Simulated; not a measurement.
## Li interstitial in MgO

All numbers are calculated (PBE, collinear spin where a state has unpaired electrons to hold, no spin-orbit coupling; PAW set soft_2, 420 eV, k-mesh 2×2×2 shifted by half a step), not measured.

The relaxed host crystal (Kohn–Sham gap 4.46 eV over the whole zone):

```
Mg O
1.0
     0.00000    2.12679    2.12679
     2.12679    0.00000    2.12679
     2.12679    2.12679    0.00000
Mg O
1 1
Cartesian
  0.0000 0.0000 0.0000
  2.1268 2.1268 2.1268
```

Supercell of 32 atoms, rows of the matrix [[1,1,-3],[1,1,1],[1,-3,1]] times the cell vectors; Li interstitial at (0.250, 0.250, 0.250) in fractions of the cell above. Atoms are relaxed at the host's cell, from a start shaken by 0.05 Å near the defect; charged cells sit in a uniform background.

The defect was relaxed in the charges +1, 0. Distances from the added Li (Å), by shell of the perfect crystal:

| shell | perfect crystal | state A | state B |
| --- | --- | --- | --- |
| 4 Mg | 1.84 | 2.09 | 2.10 |
| 4 O | 1.84 | 1.80 | 1.80 |

| state | moment of the cell (μB) | moment on Li (μB) | gap of the cell on the mesh (eV) | carriers |
| --- | --- | --- | --- | --- |
| A | 0.00 | 0.00 | 5.95 | none in the bands |
| B | 0.50 | 0.00 | 0.00 | in a band of the host or near its edge |

On this mesh the host's own supercell has a gap of 5.90 eV.

Task: Which state has which charge?

Result: A has charge +1; B has charge 0.

At charge 0 a carrier lies in a band of the host or at its edge (levels aligned by the semicore states), so it isn't shown to be bound to the defect (semilocal functionals spread carriers too far and can miss a bound one), and no level is taken from that state.

No formation energy is given, since the neutral cell holds a carrier in a band.

Relaxed cell at charge +1:

```
MgO Li_i charge 1
1.0
    -4.2536   -4.2536    4.2536
     4.2536    4.2536    4.2536
    -4.2536    4.2536   -4.2536
Mg O Li
16 16 1
Direct
  0.7468 0.4939 0.7477
  0.9989 0.5018 0.4963
  0.7546 0.7532 0.5034
  0.2830 0.5337 0.2840
  0.9989 0.7460 0.2520
  0.7467 0.9975 0.2441
  0.4953 0.5018 0.9999
  0.2511 0.7461 0.9998
  0.9989 0.9655 0.9999
  0.7148 0.2495 0.9998
  0.5025 0.7531 0.7556
  0.2432 0.9975 0.7477
  0.9989 0.2496 0.7157
  0.5025 0.0053 0.5034
  0.2511 0.2496 0.4963
  0.4954 0.2496 0.2520
  0.9989 0.4939 0.9998
  0.2501 0.5008 0.7462
  0.9989 0.7448 0.7486
  0.5038 0.5032 0.5047
  0.2525 0.7544 0.5047
  0.9989 0.9984 0.4950
  0.7453 0.5009 0.2511
  0.5037 0.7544 0.2534
  0.2502 0.9961 0.2511
  0.9989 0.2496 0.2442
  0.7477 0.7448 0.9999
  0.4941 0.9984 0.9998
  0.2432 0.2497 0.9999
  0.7546 0.0054 0.7556
  0.4941 0.2496 0.7486
  0.7477 0.2496 0.4950
  0.9990 0.2497 0.9999
```

Caveats: semilocal functionals make gaps too small, which shifts levels too; small supercell, so energies and levels can be off by tenths of an eV; one random start near the defect, so other minima are possible.

Cost: 6 of the runs behind this took 0.47 to 49 s of wall time each (median 2.3 s), on 8 threads of Arm Neoverse V2. Of these: PBE single point (32 atoms), 0.97 s; PBE cell relaxation (2 atoms), 1.4 s; PBE phonon run, 3.2 s; PBE relaxation (2 runs, 33 atoms), 16 to 49 s each. Launch command: `dft run input.yaml --threads 8 --pin off --max-ram 16384MiB --backend cpu --events-out ev --progress --plain --runs-dir out`. Each time covers all that its run computed. The machines were shared, and the program was a development build.
